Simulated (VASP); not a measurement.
# MgSi (P4/mmm) in VASP: a series of runs

One crystal, MgSi, is run at these levels: PBEsol; tasks: equation of state.

Everything below comes from runs of VASP 6.6.1. Logs are shortened: lines on timing, memory, paths and dates and some standing lists are left out, and cuts for length are marked.

### 1 The structure

It takes space group P4/mmm (No. 123, tetragonal). Conventional cell: a = 2.906 Å, b = 2.906 Å, c = 4.009 Å, α = 90.00°, β = 90.00°, γ = 90.00°. Si (site symmetry 4/mmm) is surrounded by 8 Mg at 2.87 Å and 4 Si at 2.91 Å. Mg (site symmetry 4/mmm) has 8 Si at 2.87 Å and 4 Mg at 2.91 Å as nearest neighbours.

The cell comes from a database or a generator and needn't be the stable form of this composition.

### 2 Equation of state, PBEsol, 16.25 Å³/atom (a relaxed cell with its volume scaled by 0.96)

File INCAR:

```
SYSTEM = MgSi
  ALGO = Normal
  EDIFF = 1E-7
  ENCUT = 520
  GGA = PS
  ISIF = 2
  ISMEAR = -1
  LASPH = .True.
  LCHARG = .False.
  LREAL = .False.
  LWAVE = .False.
  NELM = 60
  PREC = Accurate
  SIGMA = 0.05
```

File KPOINTS:

```
k-points
0
Gamma
  8 8 6
  0 0 0
```

File POSCAR:

```
MgSi                                    
1.0
    2.8666173954      0.0000000000     -0.0000000000
    0.0000000000      2.8666173954     -0.0000000000
   -0.0000000000     -0.0000000000      3.9547888204
  Si              Mg            
     1     1
Direct
     0.5000000000000000    0.5000000000000000    0.5000000000000000
     0.0000000000000000    0.0000000000000000    0.0000000000000000
```

Potentials or basis: VASP PAW PBE potentials, release 64 (Si, Mg).

Started as:

```sh
> cat potpaw_PBE.64/Si/POTCAR potpaw_PBE.64/Mg/POTCAR > POTCAR
> mpirun -np 1 vasp_std > vasp.out
```

OUTCAR:

```text
SYSTEM = MgSi
   EDIFF = 1E-7
   ENCUT = 520
   GGA = PS
   ISIF = 2
   ISMEAR = -1
   LASPH = .True.
   LREAL = .False.
   NELM = 60
   PREC = Accurate

 ion  position               nearest neighbor table
   1  0.500  0.500  0.500-   2 2.83   2 2.83   2 2.83   2 2.83   2 2.83   2 2.83   2 2.83   2 2.83

   2  0.000  0.000  0.000-   1 2.83   1 2.83   1 2.83   1 2.83   1 2.83   1 2.83   1 2.83   1 2.83

  LATTYP: Found a simple tetragonal cell.
 ALAT       =     2.8666173954
 C/A-ratio  =     1.3796012076

  Lattice vectors:

 A1 = (   2.8666173954,   0.0000000000,   0.0000000000)
 A2 = (   0.0000000000,   2.8666173954,   0.0000000000)
 A3 = (   0.0000000000,   0.0000000000,   3.9547888204)

Analysis of symmetry for initial positions (statically):
=====================================================================
 Subroutine PRICEL returns:
 Original cell was already a primitive cell.

 Routine SETGRP: Setting up the symmetry group for a
 simple tetragonal supercell.

 Subroutine GETGRP returns: Found 16 space group operations
 (whereof 16 operations were pure point group operations)
 out of a pool of 16 trial point group operations.

The static configuration has the point symmetry D_4h.

Analysis of symmetry for dynamics (positions and initial velocities):
=====================================================================
 Subroutine PRICEL returns:
 Original cell was already a primitive cell.

 Routine SETGRP: Setting up the symmetry group for a
 simple tetragonal supercell.

 Subroutine GETGRP returns: Found 16 space group operations
 (whereof 16 operations were pure point group operations)
 out of a pool of 16 trial point group operations.

The dynamic configuration has the point symmetry D_4h.

 Subroutine INISYM returns: Found 16 space group operations
 (whereof 16 operations are pure point group operations),
 and found     1 'primitive' translations

----------------------------------------------------------------------------------------

                                     Primitive cell

  volume of cell :      32.4985

  direct lattice vectors                    reciprocal lattice vectors
     2.866617395  0.000000000  0.000000000     0.348843205  0.000000000  0.000000000
     0.000000000  2.866617395  0.000000000     0.000000000  0.348843205  0.000000000
     0.000000000  0.000000000  3.954788820     0.000000000  0.000000000  0.252858002

  length of vectors
     2.866617395  2.866617395  3.954788820     0.348843205  0.348843205  0.252858002

[... 79 lines left out ...]
   NELM   =     60;   NELMIN=  2; NELMDL= -5     # of ELM steps
   EDIFF  = 0.1E-06   stopping-criterion for ELM
   LREAL  =      F    real-space projection
   EDIFFG = 0.1E-05   stopping-criterion for IOM
   NSW    =      0    number of steps for IOM
   IBRION =     -1    ionic relax: 0-MD 1-quasi-New 2-CG
   NFREE  =      0    steps in history (QN), initial steepest desc. (CG)
   ISIF   =      2    stress and relaxation
   ISYM   =      2    0-nonsym 1-usesym 2-fastsym
   POTIM  = 0.5000    time-step for ionic-motion
   TEBEG  =    0.0;   TEEND  =   0.0 temperature during run
   PSTRESS=    0.0 pullay stress
   NELECT =       6.0000    total number of electrons
   NUPDOWN=      -1.0000    fix difference up-down
   EMIN   =  10.00;   EMAX   =-10.00  energy-range for DOS
   EFERMI =   0.00;   METHOD = LEGACY
   ISMEAR =    -1;   SIGMA  =   0.05  broadening in eV -4-tet -1-fermi 0-gaus
   EFERMI_NEDOS =   21; number of points for ismear=-14 and -15
   IALGO  =     38    algorithm
   IMIX   =      4    mixing-type and parameters
     AMIX     =   0.40;   BMIX     =  1.00
     AMIX_MAG =   1.60;   BMIX_MAG =  1.00
  volume/ion in A,a.u.               =      16.25       109.66
  Fermi-wavevector in a.u.,A,eV,Ry     =   0.932190  1.761583 11.823160  0.868978
  Thomas-Fermi vector in A             =   2.058762
   LORBIT       =      0    0 simple, 1 ext, 2 COOP (PROOUT), +10 PAW based schemes
   GGA     = PS    functional components
   LHFCALC =     F    Hartree Fock is set to
   AEXX    =    0.0000 exact exchange contribution
   IVDW    =     0    specifies the selected vdW correction
   LEPSILON=     F    determine dielectric tensor
   LRPA    =     F    only Hartree local field effects (RPA)
 non-spin polarized calculation
  energy-cutoff  :      520.00
  volume of cell :       32.50
 maximum number of plane-waves:       896
 NGX is ok and might be reduce to    24
   NGX = 11   NGY = 11   NGZ = 15

 number of electron       6.0000000 magnetization

 Free energy of the ion-electron system (eV)
  ---------------------------------------------------
  ext. energy  EPLUGINS =         0.00000000
  ---------------------------------------------------
  free energy    TOTEN  =        -7.39103339 eV

  energy without entropy =       -7.38762541  energy(sigma->0) =       -7.38932940

 E-fermi :   6.6109     XC(G=0): -10.2133

 val. band max:        6.5725727923   @ k =   0.3750   0.0000   0.5000
 cond. band min:       6.6667156845   @ k =   0.5000   0.0000   0.0000
 fundamental gap:      0.0941428922
 Fermi energy:         6.6108741081

 k-point     1 :       0.0000    0.0000    0.0000
  band No.  band energies     occupation
      1      -4.9764      2.00000
      2       3.9157      2.00000
      3       5.9764      1.99999
      4      11.1148      0.00000
      5      11.1148      0.00000
      6      11.9561      0.00000
      7      15.3381      0.00000
[... 221 lines left out ...]
 k-point    24 :       0.5000    0.1250    0.1667
  band No.  band energies     occupation
      1      -1.0068      2.00000
      2       0.9189      2.00000
      3       5.4576      2.00000
      4       8.0476      0.00000
      5      11.1573      0.00000
      6      11.8679      0.00000
      7      13.8566      0.00000

 [... further k-points ...]
[... 5 lines left out ...]
  --------------------------------------------------------------------------------------
  -------------------------------------------------------------------------------------
  Total        0.5617916      0.5617916      0.7208198      0.0000000      0.0000000      0.0000000
  in kB       27.6963810     27.6963810     35.5364904      0.0000000      0.0000000      0.0000000
  external PRESSURE =      30.3097508 kB  Pullay stress =       0.0000000 kB

 VOLUME and BASIS-vectors are now :
 -----------------------------------------------------------------------------
  energy-cutoff  :      520.00
  volume of cell :       32.50
      direct lattice vectors                 reciprocal lattice vectors
     2.866617395  0.000000000  0.000000000     0.348843205  0.000000000  0.000000000
     0.000000000  2.866617395  0.000000000     0.000000000  0.348843205  0.000000000
     0.000000000  0.000000000  3.954788820     0.000000000  0.000000000  0.252858002

 POSITION                                       TOTAL-FORCE (eV/Angst)
 -----------------------------------------------------------------------------------
      1.43331      1.43331      1.97739         0.000000      0.000000      0.000000
      0.00000      0.00000      0.00000         0.000000      0.000000      0.000000
 -----------------------------------------------------------------------------------
    total drift:                               -0.000000     -0.000000     -0.000000

  FREE ENERGIE OF THE ION-ELECTRON SYSTEM (eV)
  ---------------------------------------------------
  free  energy   TOTEN  =        -7.3910333858 eV

  energy  without entropy=       -7.3876254121  energy(sigma->0) =       -7.38932940
```

OSZICAR:

```text
N       E                     dE             d eps       ncg     rms          rms(c)
DAV:   1     0.410393855953E+01    0.41039E+01   -0.26169E+03   875   0.676E+02
DAV:   2    -0.737012021019E+01   -0.11474E+02   -0.10835E+02  1162   0.649E+01
DAV:   3    -0.750846819972E+01   -0.13835E+00   -0.13800E+00  1071   0.879E+00
DAV:   4    -0.750899193555E+01   -0.52374E-03   -0.52370E-03  1281   0.584E-01
DAV:   5    -0.750899285747E+01   -0.92192E-06   -0.92250E-06  1092   0.157E-02    0.265E+00
DAV:   6    -0.742479021068E+01    0.84203E-01   -0.95335E-02   917   0.139E+00    0.156E+00
DAV:   7    -0.739286148183E+01    0.31929E-01   -0.76903E-02   994   0.132E+00    0.263E-01
DAV:   8    -0.739106620513E+01    0.17953E-02   -0.47558E-03   945   0.420E-01    0.916E-02
DAV:   9    -0.739103726945E+01    0.28936E-04   -0.18066E-04  1015   0.892E-02    0.548E-02
DAV:  10    -0.739103403868E+01    0.32308E-05   -0.15265E-05   994   0.217E-02    0.129E-02
DAV:  11    -0.739103337307E+01    0.66561E-06   -0.14466E-06  1106   0.715E-03    0.761E-03
DAV:  12    -0.739103338580E+01   -0.12730E-07   -0.63588E-08   644   0.186E-03
   1 F= -.73910334E+01 E0= -.73893294E+01  d E =-.340797E-02
```

stdout:

```text
POSCAR found type information on POSCAR SiMg
 POSCAR found :  2 types and       2 ions
 scaLAPACK will be used
 -----------------------------------------------------------------------------
|                                                                             |
|                                                                             |
|     You enforced a specific xc type in the INCAR file but a different       |
|     I HOPE YOU KNOW WHAT YOU ARE DOING!                                     |
|                                                                             |
 -----------------------------------------------------------------------------

 LDA part: xc-table for (Slater+PW92), standard interpolation
 POSCAR, INCAR and KPOINTS ok, starting setup
 FFT: planning ... GRIDC
 FFT: planning ... GRID_SOFT
 FFT: planning ... GRID
 WAVECAR not read
 entering main loop
```

Run time: 8.2 s. Hardware: 1 thread of Intel Xeon Platinum 8259CL at 2.50GHz (Skylake/Cascade Lake), shared host; peak memory 0.15 GiB.

What came out:

```yaml
Free_energy: -7.3910 eV
Pressure: 3.0 GPa
Band_gap_on_the_k_mesh: none (metal or under the smearing width)
```

Caveat: the PAW data sets were made with another functional, which shifts forces and pressure a little.

### 3 Equation of state, PBEsol, 16.59 Å³/atom (a relaxed cell with its volume scaled by 0.98)

INCAR is that of step 2.

KPOINTS is that of step 2.

File POSCAR:

```
MgSi                                    
1.0
    2.8863877953      0.0000000000     -0.0000000000
    0.0000000000      2.8863877953     -0.0000000000
   -0.0000000000     -0.0000000000      3.9820640880
  Si              Mg            
     1     1
Direct
     0.5000000000000000    0.5000000000000000    0.5000000000000000
     0.0000000000000000    0.0000000000000000    0.0000000000000000
```

Potentials or basis: VASP PAW PBE potentials, release 64 (Si, Mg).

Started as:

```sh
> cat potpaw_PBE.64/Si/POTCAR potpaw_PBE.64/Mg/POTCAR > POTCAR
> mpirun -np 1 vasp_std > vasp.out
```

It took 8.1 s on 1 thread of Intel Xeon Platinum 8259CL at 2.50GHz (Skylake/Cascade Lake), shared host; peak memory 0.15 GiB.

The run converged. Its results:

| Property | Result |
| --- | --- |
| Free energy | -7.4004 eV |
| Pressure | 1.4 GPa |
| Band gap on the k mesh | none (metal or under the smearing width) |

Caveat: the PAW data sets were made with another functional, which shifts forces and pressure a little.

### 4 Equation of state, PBEsol, 16.93 Å³/atom

INCAR is that of step 3.

KPOINTS is that of step 3.

File POSCAR:

```
MgSi                                    
1.0
    2.9058910071      0.0000000000     -0.0000000000
    0.0000000000      2.9058910071     -0.0000000000
   -0.0000000000     -0.0000000000      4.0089707426
  Si              Mg            
     1     1
Direct
     0.5000000000000000    0.5000000000000000    0.5000000000000000
     0.0000000000000000    0.0000000000000000    0.0000000000000000
```

Started as:

```sh
> cat potpaw_PBE.64/Si/POTCAR potpaw_PBE.64/Mg/POTCAR > POTCAR
> mpirun -np 1 vasp_std > vasp.out
```

Run time: 8.2 s. Hardware: 1 thread of Intel Xeon Platinum 8259CL at 2.50GHz (Skylake/Cascade Lake), shared host; peak memory 0.15 GiB.

Results (log left out):

* Free energy: -7.4033 eV
* Pressure: 0.0 GPa
* Band gap on the k mesh: none (metal or under the smearing width)

Caveat: the PAW data sets were made with another functional, which shifts forces and pressure a little.

### 5 Equation of state, PBEsol, 17.26 Å³/atom (a relaxed cell with its volume scaled by 1.02)

INCAR is that of step 4.

KPOINTS is that of step 4.

File POSCAR:

```
MgSi                                    
1.0
    2.9251358793      0.0000000000     -0.0000000000
    0.0000000000      2.9251358793     -0.0000000000
   -0.0000000000     -0.0000000000      4.0355209915
  Si              Mg            
     1     1
Direct
     0.5000000000000000    0.5000000000000000    0.5000000000000000
     0.0000000000000000    0.0000000000000000    0.0000000000000000
```

Started as:

```sh
> cat potpaw_PBE.64/Si/POTCAR potpaw_PBE.64/Mg/POTCAR > POTCAR
> mpirun -np 1 vasp_std > vasp.out
```

It took 8 s on 1 thread of Intel Xeon Platinum 8259CL at 2.50GHz (Skylake/Cascade Lake), shared host; peak memory 0.15 GiB.

The run converged. Its results:

```yaml
Free_energy: -7.4003 eV
Pressure: -1.3 GPa
Band_gap_on_the_k_mesh: none (metal or under the smearing width)
```

Caveat: the PAW data sets were made with another functional, which shifts forces and pressure a little.

### 6 Equation of state, PBEsol, 17.60 Å³/atom (a relaxed cell with its volume scaled by 1.04)

INCAR is that of step 5.

KPOINTS is that of step 5.

File POSCAR:

```
MgSi                                    
1.0
    2.9441308004      0.0000000000     -0.0000000000
    0.0000000000      2.9441308004     -0.0000000000
   -0.0000000000     -0.0000000000      4.0617264075
  Si              Mg            
     1     1
Direct
     0.5000000000000000    0.5000000000000000    0.5000000000000000
     0.0000000000000000    0.0000000000000000    0.0000000000000000
```

Potentials or basis: VASP PAW PBE potentials, release 64 (Si, Mg).

Started as:

```sh
> cat potpaw_PBE.64/Si/POTCAR potpaw_PBE.64/Mg/POTCAR > POTCAR
> mpirun -np 1 vasp_std > vasp.out
```

Run time: 8.1 s. Hardware: 1 thread of Intel Xeon Platinum 8259CL at 2.50GHz (Skylake/Cascade Lake), shared host; peak memory 0.15 GiB.

It converged, with:

```
Free energy            : -7.3922 eV
Pressure               : -2.5 GPa
Band gap on the k mesh : none (metal or under the smearing width)
```

Caveat: the PAW data sets were made with another functional, which shifts forces and pressure a little.

### 7 Equation of state, PBEsol

This step only gathers the single runs of the series.

Results:

* Equilibrium volume: 16.92 Å³/atom
* Bulk modulus at fixed shape and positions: 69 GPa
* Pressure derivative of the bulk modulus: 4.4 (rough: it moves with the points fitted)

Energy against volume, from the lowest point:
| volume (Å³/atom) | energy (meV/atom) |
| --- | --- |
| 16.249 | 6.12 |
| 16.588 | 1.44 |
| 16.926 | 0.00 |
| 17.265 | 1.46 |
| 17.603 | 5.54 |

Caveat: the cell was scaled at fixed shape and fractional positions, which overstates the stiffness of a crystal with free parameters, most of all of layers and chains; the PAW data sets were made with another functional, which shifts forces and pressure a little.

### 8 For comparison

An earlier run on the cell as given: functional PBE; potentials or basis VASP PAW PBE potentials, release 64 (Si, Mg); cutoff 520 eV; k mesh 9 × 9 × 7; occupations fermi-dirac, width 0.05 eV; no spin polarisation.

- Pressure: -0.1 GPa
- Band gap on the k mesh: none (metal or under the smearing width)
